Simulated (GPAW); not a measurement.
# As (R-3m) in GPAW: a series of runs

One crystal, As, is run at these levels: MS2, revTPSS+D3(BJ), PBE+D3(BJ); tasks: relaxation of cell and atoms.

All numbers are computed with GPAW 26.7.0; they aren't measurements. Logs are shortened: lines on timing, memory, paths and dates and some standing lists are left out, and cuts for length are marked. The log counts tension as positive stress, the text compression.

### Step 1. The structure

Symmetry: R-3m, No. 166, trigonal system. Conventional cell: a = 3.762 Å, b = 3.762 Å, c = 10.542 Å, α = 90.00°, β = 90.00°, γ = 120.00°. As (site symmetry 3m) has 3 As at 2.51 Å as nearest neighbours.

### Step 2. Relaxation of cell and atoms, MS2

run.py reads:

```python
from ase.filters import FrechetCellFilter
from ase.io import read, write
from ase.optimize import LBFGS
from gpaw import GPAW, PW

atoms = read('As.xyz')

calc = GPAW(mode=PW(600),
            xc='MGGA_X_MS2+GGA_C_REGTPSS',
            kpts={'size': (6, 6, 6), 'gamma': True},
            occupations={'name': 'fermi-dirac', 'width': 0.05},
            nbands=13,
            convergence={'density': 1e-06, 'energy': 1e-06, 'eigenstates': 1e-10},
            maxiter=150,
            txt='gpaw.txt')
atoms.calc = calc
opt = LBFGS(FrechetCellFilter(atoms), trajectory='relax.traj', logfile='-')
done = opt.run(fmax=0.02, steps=100)
calc.write('gs.gpw')
write('result.traj', atoms)
print('Converged:', done)
print('Cell:', atoms.cell.cellpar().round(4))
print('Volume:', round(atoms.get_volume(), 4))
print(atoms.get_scaled_positions().round(5))
```

As.xyz reads:

```xyz
2
Lattice="1.8807968987 1.0858785957 3.5140619945 -1.8807968987 1.0858785957 3.5140619945 0.0000000000 -2.1717571915 3.5140619945" Properties=species:S:1:pos:R:3 pbc="T T T"
As     0.0000000000      0.0000000000      2.3825340323
As     0.0000000000     -0.0000000001      8.1596519512
```

Potentials or basis: GPAW PAW data sets (gpaw-data 1.2.1), pw.

Command:

```console
$ OMP_NUM_THREADS=1 python run.py
```

gpaw.txt:

```text
__  _  _
 | _ |_)|_||  |
 |__||  | ||/\| - 26.7.0

Input parameters:
  mode=PW(ecut=600.0),
  convergence={'density': 1e-06, 'energy': 1e-06, 'eigenstates': 1e-10},
  kpts=MonkhorstPack(size=(6, 6, 6), gamma=True),
  maxiter=150,
  nbands=13,
  occupations=Occupations(name='fermi-dirac', width=0.05),
  xc=XC(name='MGGA_X_MS2+GGA_C_REGTPSS')

Diagonalizing LCAO Hamiltonian
Converting LCAO to pw mode

       As

       As

Atoms  # Å, Bohr magnetons
|   | symbol |        x |         y |        z |    initial magnetic moments |
|---|--------|----------|-----------|----------|-----------------------------|
| 0 |     As | 0.000000 |  0.000000 | 2.382534 | ( 0.0000,  0.0000,  0.0000) |
| 1 |     As | 0.000000 | -0.000000 | 8.159652 | ( 0.0000,  0.0000,  0.0000) |

Unit cell  # Å
| periodic |         x |         y |        z |  lengths |    angles |
|----------|-----------|-----------|----------|----------|-----------|
|      yes |  1.880797 |  1.085879 | 3.514062 | 4.131000 | 54.167000 |
|      yes | -1.880797 |  1.085879 | 3.514062 | 4.131000 | 54.167000 |
|      yes |  0.000000 | -2.171757 | 3.514062 | 4.131000 | 54.167000 |

Number of symmetries: 12
Symmetry operations  # r_c * U_cc + t_c -> r_c
|    | kind |            matrix            |
|----|------|------------------------------|
|  0 |  E   |  1, 0, 0,  0, 1, 0,  0, 0, 1 |
|  1 |  σ   |  1, 0, 0,  0, 0, 1,  0, 1, 0 |
|  2 |  σ   |  0, 1, 0,  1, 0, 0,  0, 0, 1 |
|  3 |  C3  |  0, 1, 0,  0, 0, 1,  1, 0, 0 |
|  4 |  C3  |  0, 0, 1,  1, 0, 0,  0, 1, 0 |
|  5 |  σ   |  0, 0, 1,  0, 1, 0,  1, 0, 0 |
|  6 |  C2  |  0, 0,-1,  0,-1, 0, -1, 0, 0 |
|  7 |  S6  |  0, 0,-1, -1, 0, 0,  0,-1, 0 |
|  8 |  S6  |  0,-1, 0,  0, 0,-1, -1, 0, 0 |
|  9 |  C2  |  0,-1, 0, -1, 0, 0,  0, 0,-1 |
| 10 |  C2  | -1, 0, 0,  0, 0,-1,  0,-1, 0 |
| 11 |  i   | -1, 0, 0,  0,-1, 0,  0, 0,-1 |
[... 571 lines left out ...]
Fermi level: 6.984
Eigenvalues  # (at kpt = [0.000, 0.000, 0.000])
| band index |      eig [eV] | occ [0-2] |
|------------|---------------|-----------|
|          0 |        -8.296 |     2.000 |
|          1 |         1.226 |     2.000 |
|          2 |         4.303 |     2.000 |
|          3 |         4.857 |     2.000 |
|          4 |         4.857 |     2.000 |
|          5 |         8.823 |     0.000 |
|          6 |        10.057 |     0.000 |
|          7 |        10.057 |     0.000 |
|          8 |        13.840 |     0.000 |
|          9 |        13.840 |     0.000 |
|         10 |        14.185 |     0.000 |
|         11 |        15.760 |     0.000 |
|         12 |        15.780 |     0.000 |

No gap
No difference between direct/indirect transitions

Stress tensor  # eV/Ang^3
|         x |        y |         z |
|-----------|----------|-----------|
|  0.001590 | 0.000000 | -0.000000 |
|  0.000000 | 0.001590 |  0.000000 |
| -0.000000 | 0.000000 |  0.008550 |

Forces  # eV/Ang
|        x |        y |        z |
|----------|----------|----------|
|  0.00000 |  0.00000 | -0.04139 |  # As   0
| -0.00000 | -0.00000 |  0.04139 |  # As   1

Interpolating wave functions to new cell

       As

       As

Atoms  # Å, Bohr magnetons
|   | symbol |         x |         y |        z |    initial magnetic moments |
|---|--------|-----------|-----------|----------|-----------------------------|
| 0 |     As | -0.000000 | -0.000000 | 2.378632 | ( 0.0000,  0.0000,  0.0000) |
| 1 |     As | -0.000000 | -0.000000 | 8.070215 | ( 0.0000,  0.0000,  0.0000) |
[... 169 lines left out ...]
Fermi level: 7.029
Eigenvalues  # (at kpt = [0.000, 0.000, 0.000])
| band index |      eig [eV] | occ [0-2] |
|------------|---------------|-----------|
|          0 |        -8.270 |     2.000 |
|          1 |         1.284 |     2.000 |
|          2 |         4.339 |     2.000 |
|          3 |         4.893 |     2.000 |
|          4 |         4.893 |     2.000 |
|          5 |         8.900 |     0.000 |
|          6 |        10.112 |     0.000 |
|          7 |        10.112 |     0.000 |
|          8 |        13.845 |     0.000 |
|          9 |        13.846 |     0.000 |
|         10 |        14.179 |     0.000 |
|         11 |        15.773 |     0.000 |
|         12 |        15.775 |     0.000 |

No gap
No difference between direct/indirect transitions

Stress tensor  # eV/Ang^3
|         x |         y |        z |
|-----------|-----------|----------|
|  0.001509 | -0.000000 | 0.000000 |
| -0.000000 |  0.001509 | 0.000000 |
| -0.000000 |  0.000000 | 0.008446 |

Forces  # eV/Ang
|        x |        y |        z |
|----------|----------|----------|
| -0.00000 |  0.00000 | -0.07337 |  # As   0
|  0.00000 | -0.00000 |  0.07337 |  # As   1

Interpolating wave functions to new cell

       As

       As

Atoms  # Å, Bohr magnetons
|   | symbol |         x |         y |        z |    initial magnetic moments |
|---|--------|-----------|-----------|----------|-----------------------------|
| 0 |     As | -0.000000 | -0.000000 | 2.358781 | ( 0.0000,  0.0000,  0.0000) |
| 1 |     As | -0.000000 | -0.000000 | 7.963891 | ( 0.0000,  0.0000,  0.0000) |
[... 190 lines left out ...]
No gap
No difference between direct/indirect transitions

Stress tensor  # eV/Ang^3
|         x |         y |         z |
|-----------|-----------|-----------|
| -0.000277 | -0.000000 | -0.000000 |
|  0.000000 | -0.000277 | -0.000000 |
| -0.000000 | -0.000000 |  0.005413 |

Forces  # eV/Ang
|       x |        y |        z |
|---------|----------|----------|
| 0.00000 |  0.00000 | -0.10983 |  # As   0
| 0.00000 | -0.00000 |  0.10983 |  # As   1

Interpolating wave functions to new cell

       As

       As

Atoms  # Å, Bohr magnetons
|   | symbol |         x |         y |        z |    initial magnetic moments |
|---|--------|-----------|-----------|----------|-----------------------------|
| 0 |     As | -0.000000 | -0.000000 | 2.346881 | ( 0.0000,  0.0000,  0.0000) |
| 1 |     As | -0.000000 | -0.000000 | 7.918740 | ( 0.0000,  0.0000,  0.0000) |

Unit cell  # Å
| periodic |         x |         y |        z |  lengths |    angles |
|----------|-----------|-----------|----------|----------|-----------|
|      yes |  1.882139 |  1.086653 | 3.421874 | 4.053700 | 55.330055 |
|      yes | -1.882139 |  1.086653 | 3.421874 | 4.053700 | 55.330055 |
|      yes | -0.000000 | -2.173307 | 3.421874 | 4.053700 | 55.330055 |
[... 181 lines left out ...]
No gap
No difference between direct/indirect transitions

Stress tensor  # eV/Ang^3
|         x |         y |         z |
|-----------|-----------|-----------|
| -0.001794 |  0.000000 | -0.000000 |
|  0.000000 | -0.001794 | -0.000000 |
| -0.000000 | -0.000000 |  0.002498 |

Forces  # eV/Ang
|       x |        y |        z |
|---------|----------|----------|
| 0.00000 |  0.00000 | -0.07657 |  # As   0
| 0.00000 | -0.00000 |  0.07657 |  # As   1

Interpolating wave functions to new cell

       As

       As

Atoms  # Å, Bohr magnetons
|   | symbol |         x |         y |        z |    initial magnetic moments |
|---|--------|-----------|-----------|----------|-----------------------------|
| 0 |     As | -0.000000 | -0.000000 | 2.339176 | ( 0.0000,  0.0000,  0.0000) |
| 1 |     As |  0.000000 | -0.000000 | 7.902017 | ( 0.0000,  0.0000,  0.0000) |

Unit cell  # Å
| periodic |         x |         y |        z |  lengths |    angles |
|----------|-----------|-----------|----------|----------|-----------|
|      yes |  1.882713 |  1.086985 | 3.413731 | 4.047185 | 55.445144 |
|      yes | -1.882713 |  1.086985 | 3.413731 | 4.047185 | 55.445144 |
|      yes | -0.000000 | -2.173970 | 3.413731 | 4.047185 | 55.445144 |
[... 391 lines left out ...]
No gap
No difference between direct/indirect transitions

Stress tensor  # eV/Ang^3
|         x |         y |         z |
|-----------|-----------|-----------|
| -0.002369 |  0.000000 | -0.000000 |
|  0.000000 | -0.002369 | -0.000000 |
|  0.000000 | -0.000000 | -0.000345 |

Forces  # eV/Ang
|       x |        y |        z |
|---------|----------|----------|
| 0.00000 | -0.00000 |  0.00619 |  # As   0
| 0.00000 |  0.00000 | -0.00619 |  # As   1

Interpolating wave functions to new cell

       As

       As

Atoms  # Å, Bohr magnetons
|   | symbol |         x |         y |        z |    initial magnetic moments |
|---|--------|-----------|-----------|----------|-----------------------------|
| 0 |     As | -0.000000 | -0.000000 | 2.334211 | ( 0.0000,  0.0000,  0.0000) |
| 1 |     As |  0.000000 | -0.000000 | 7.896668 | ( 0.0000,  0.0000,  0.0000) |

Unit cell  # Å
| periodic |         x |         y |        z |  lengths |    angles |
|----------|-----------|-----------|----------|----------|-----------|
|      yes |  1.885678 |  1.088697 | 3.410293 | 4.046127 | 55.555781 |
|      yes | -1.885678 |  1.088697 | 3.410293 | 4.046127 | 55.555781 |
|      yes |  0.000000 | -2.177394 | 3.410293 | 4.046127 | 55.555781 |
[... 178 lines left out ...]
No gap
No difference between direct/indirect transitions

Stress tensor  # eV/Ang^3
|         x |         y |         z |
|-----------|-----------|-----------|
| -0.001393 |  0.000000 |  0.000000 |
|  0.000000 | -0.001393 | -0.000000 |
|  0.000000 | -0.000000 | -0.000502 |

Forces  # eV/Ang
|       x |        y |        z |
|---------|----------|----------|
| 0.00000 | -0.00000 |  0.01837 |  # As   0
| 0.00000 |  0.00000 | -0.01837 |  # As   1

Interpolating wave functions to new cell

       As

       As

Atoms  # Å, Bohr magnetons
|   | symbol |         x |         y |        z |    initial magnetic moments |
|---|--------|-----------|-----------|----------|-----------------------------|
| 0 |     As | -0.000000 | -0.000000 | 2.332933 | ( 0.0000,  0.0000,  0.0000) |
| 1 |     As |  0.000000 | -0.000000 | 7.891393 | ( 0.0000,  0.0000,  0.0000) |

Unit cell  # Å
| periodic |         x |         y |        z |  lengths |    angles |
|----------|-----------|-----------|----------|----------|-----------|
|      yes |  1.887260 |  1.089610 | 3.408109 | 4.045270 | 55.619238 |
|      yes | -1.887260 |  1.089610 | 3.408109 | 4.045270 | 55.619238 |
|      yes |  0.000000 | -2.179221 | 3.408109 | 4.045270 | 55.619238 |
[... 182 lines left out ...]
Stress tensor  # eV/Ang^3
|         x |         y |         z |
|-----------|-----------|-----------|
| -0.000351 |  0.000000 | -0.000000 |
|  0.000000 | -0.000351 | -0.000000 |
| -0.000000 | -0.000000 | -0.000271 |

Forces  # eV/Ang
|        x |        y |        z |
|----------|----------|----------|
|  0.00000 | -0.00000 |  0.01173 |  # As   0
| -0.00000 |  0.00000 | -0.01173 |  # As   1

# Writing to gs.gpw (mode='')
```

It took 10 min on 1 thread of Intel Xeon at 2.70GHz, shared host; peak memory 0.48 GiB.

Results:

```yaml
Free_energy: -10.0492 eV
Relaxed_volume: 21.03 Å³/atom
Relaxed_cell: a = 4.045 Å, b = 4.045 Å, c = 4.045 Å, α = 55.62°, β = 55.62°, γ = 55.62°
Space_group_after_relaxing_to_0.05_Å: R-3m (No. 166)
Energy_gained_by_relaxing: 3.8 meV/atom
Ionic_steps: 10
Pressure_after_relaxing: 0.1 GPa
Largest_force_after_relaxing: 0.012 eV/Å
Band_gap_on_the_k_mesh: none (metal or under the smearing width)
```

Forces on the atoms (eV/Å):
```
As   0.000  0.000  0.012
As   0.000  0.000 -0.012
```

The path:
| step | energy change (eV) | largest force (eV/Å) | pressure (GPa) | volume (Å³) |
| --- | --- | --- | --- | --- |
| 1 | 0.0000 | 0.1682 | -0.10 | 43.06 |
| 2 | -0.0009 | 0.1273 | -0.22 | 43.05 |
| 3 | -0.0033 | 0.0414 | -0.63 | 42.90 |
| 4 | -0.0041 | 0.0734 | -0.61 | 42.76 |
| 5 | -0.0061 | 0.1098 | -0.26 | 42.23 |
| 6 | -0.0068 | 0.0766 | 0.06 | 41.99 |
| 7 | -0.0073 | 0.0206 | 0.27 | 41.92 |
| 8 | -0.0074 | 0.0062 | 0.27 | 41.95 |
| 9 | -0.0075 | 0.0184 | 0.18 | 42.01 |
| 10 | -0.0076 | 0.0117 | 0.05 | 42.05 |

Final structure:
```yaml
crystal:
  lattice:
    - [1.88726, 1.08961, 3.40811]
    - [-1.88726, 1.08961, 3.40811]
    - [0.00000, -2.17922, 3.40811]
  atoms:
    - { symbol: As, position: [0.22817, 0.22817, 0.22817] }
    - { symbol: As, position: [0.77183, 0.77183, 0.77183] }
```

Caveat: the real-space grid changes only in steps as the cell moves; the PAW data sets were made with another functional, which shifts forces and pressure a little.

### Step 3. Relaxation of cell and atoms, revTPSS+D3(BJ)

run.py reads:

```python
from ase import Atoms
from ase.calculators.mixing import SumCalculator
from ase.filters import FrechetCellFilter
from ase.io import write
from ase.optimize import FIRE
from dftd3.ase import DFTD3
from gpaw import GPAW, PW

atoms = Atoms(['As', 'As'],
              cell=[[1.8807968987, 1.0858785957, 3.5140619945],
                    [-1.8807968987, 1.0858785957, 3.5140619945],
                    [0.0, -2.1717571915, 3.5140619945]],
              scaled_positions=[[0.226, 0.226, 0.226],
                                [0.774, 0.774, 0.774]],
              pbc=True)

calc = GPAW(mode=PW(600),
            xc='MGGA_X_REVTPSS+MGGA_C_REVTPSS',
            kpts={'size': (6, 6, 6), 'gamma': True},
            occupations={'name': 'fermi-dirac', 'width': 0.05},
            nbands=13,
            convergence={'density': 1e-05, 'energy': 1e-05},
            eigensolver='davidson',
            maxiter=150,
            txt='gpaw.txt')
atoms.calc = SumCalculator([calc, DFTD3(method='revtpss', damping='d3bj')])
opt = FIRE(FrechetCellFilter(atoms), trajectory='relax.traj', logfile='-')
done = opt.run(fmax=0.02, steps=60)
calc.write('gs.gpw')
write('result.traj', atoms)
print('Converged:', done)
print('Cell:', atoms.cell.cellpar().round(4))
print('Volume:', round(atoms.get_volume(), 4))
print(atoms.get_scaled_positions().round(5))
```

Potentials or basis: GPAW PAW data sets (gpaw-data 1.2.1), pw.

Command:

```console
$ OMP_NUM_THREADS=1 python run.py
```

Run time: 26 min. Hardware: 1 thread of Intel Xeon at 2.70GHz, shared host; peak memory 0.7 GiB.

It converged, with:

| Property | Result |
| --- | --- |
| Free energy | 5.3009 eV |
| Relaxed volume | 19.94 Å³/atom |
| Relaxed cell | a = 3.960 Å, b = 3.960 Å, c = 3.960 Å, α = 56.05°, β = 56.05°, γ = 56.05° |
| Space group after relaxing (to 0.05 Å) | R-3m (No. 166) |
| Energy gained by relaxing | 24.2 meV/atom |
| Ionic steps | 28 |
| Pressure after relaxing | -0.1 GPa |
| Largest force after relaxing | 0.012 eV/Å |
| Band gap on the k mesh | none (metal or under the smearing width) |
| Dispersion energy per atom | -0.560 eV |

Forces in eV/Å, atoms in the order of the input:
```
As   0.000  0.000  0.012
As   0.000  0.000 -0.012
```

Stress tensor (GPa, compression positive):
```
 0.00  0.00  0.00
 0.00  0.00  0.00
 0.00  0.00 -0.15
```

The path:
```csv
step,energy change (eV),largest force (eV/Å),pressure (GPa),volume (Å³)
1,0.0000,0.2596,-2.85,43.06
2,-0.0056,0.2501,-2.56,42.81
3,-0.0148,0.2302,-2.01,42.35
4,-0.0248,0.2069,-1.31,41.73
5,-0.0340,0.1913,-0.64,41.03
6,-0.0415,0.1331,0.02,40.32
7,-0.0450,0.0187,0.62,39.70
8,-0.0446,0.1030,0.99,39.24
9,-0.0448,0.1008,0.95,39.26
10,-0.0452,0.0965,0.89,39.30
11,-0.0458,0.0902,0.79,39.35
12,-0.0465,0.0818,0.66,39.41
13,-0.0471,0.0716,0.52,39.49
14,-0.0477,0.0597,0.37,39.57
15,-0.0481,0.0463,0.21,39.67
16,-0.0484,0.0304,0.05,39.77
17,-0.0485,0.0119,-0.09,39.87
18,-0.0484,0.0087,-0.19,39.97
19,-0.0484,0.0089,-0.19,39.96
20,-0.0484,0.0092,-0.18,39.96
21,-0.0484,0.0095,-0.17,39.96
22,-0.0484,0.0100,-0.16,39.95
23,-0.0484,0.0105,-0.15,39.94
24,-0.0484,0.0111,-0.13,39.93
25,-0.0484,0.0116,-0.12,39.92
26,-0.0484,0.0121,-0.10,39.91
27,-0.0484,0.0125,-0.08,39.90
28,-0.0485,0.0125,-0.05,39.88
```

Final structure:
```xyz
2
Lattice="1.8605 1.0741 3.3262 -1.8605 1.0741 3.3262 0.0000 -2.1483 3.3262" Properties=species:S:1:pos:R:3 pbc="T T T"
As    0.0000    0.0000    2.3031
As    0.0000    0.0000    7.6756
```

Levels at points of the mesh, in eV from the Fermi level:
```csv
k point,band 1,band 2,band 3,band 4,band 5,band 6,band 7,band 8,band 9
"(0.00, 0.00, 0.00)",-15.89,-5.47,-2.77,-2.31,-2.31,2.05,3.10,3.10,6.33
"(0.50, 0.00, 0.00)",-12.83,-11.82,-2.88,-2.76,-0.51,-0.44,-0.03,0.68,9.28
"(0.50, 0.50, 0.00)",-12.76,-9.86,-6.91,-4.88,-4.70,1.16,5.90,6.84,8.07
"(0.50, 0.50, 0.50)",-14.05,-10.98,-1.96,-1.96,-0.59,0.18,0.18,1.48,8.38
```

Caveat: the real-space grid changes only in steps as the cell moves; the PAW data sets were made with another functional, which shifts forces and pressure a little; pairwise dispersion overbinds metals, which lowers pressure and volume.

[end of part 1 of 2]
